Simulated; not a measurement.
# BeCo: strain energy, fitted

BeCo, Pm-3m, a = 2.566 Å. The structure is a COD entry; whether it is the stable form wasn't checked. The program: PBEsol, PAW, 420 eV, Γ-centred 20×20×20 mesh on 2 atoms, Gaussian smearing 0.10 eV; collinear spin, largest moment 0.4 μB. Series: biaxial strain in the a-b plane, c and atoms relaxed; x is the strain in per cent. y is the free energy over the unstrained cell, V0 = 8.447 Å³/atom.

```tsv
x (%)	y (meV/atom)
-3.0	17.80
-2.0	7.76
-1.0	1.90
0.0	0.00
1.0	?
2.0	7.25
3.0	15.92
```

Problem. Fit y = c2 x² + c3 x³ to the other rows, turn c2 into a modulus, and predict the missing energy.

Solution. Least squares on the rows shown. y = 1.8738 x² − 0.034572 x³. In eV per unit strain² c2 is 18.74; M is the biaxial modulus (E = M V0 ε²): 18.74 × 160.2 / (8.447) = 355 GPa. The unstrained cell keeps some stress along the strain, worth a slope of 0.03 meV/atom per %, which the form leaves out. At x = 1.0 the fit asked for gives 1.84 meV/atom. The run gave 1.86 meV/atom, so the fit is 0.02 meV/atom too low, within twice the rms miss on the fitted rows (0.02 meV/atom).

Wall-clock times with 2 atoms in the input, where recorded: PBEsol single point, 17 s; PBEsol cell relaxation (6 runs), 2.4 to 4.7 min each. They ran on one thread of Arm Neoverse V1. This isn't a like-for-like benchmark. The hosts were shared with other jobs. The program was a development build.
